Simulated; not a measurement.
# TiH₂SO₆: what each run costs

Cell: 40 atoms, space group P2_12_12_1, a = 5.133 Å, b = 8.614 Å, c = 9.818 Å, α = 90.00°, β = 90.00°, γ = 90.00°.

All runs are DFT with the program on 1 thread of Intel Xeon Platinum 8488C (Sapphire Rapids) (x86_64; 2 cores open to the job, memory cap 3.0 GiB, no GPU), a shared host.

Task: Rank the runs by wall time, shortest first.
A. single point at relaxed positions, r2SCAN, 500 eV, 5×3×3 k-points, smearing 0.02 eV
B. relaxation of the ions, PBE, 420 eV, 5×3×3 k-points, smearing 0.02 eV
C. single point, PBE, 420 eV, 5×3×3 k-points, smearing 0.02 eV

Result: C (91 s, 1.2 GiB), A (2.5 min, 1.9 GiB), B (11 min, 1.3 GiB).
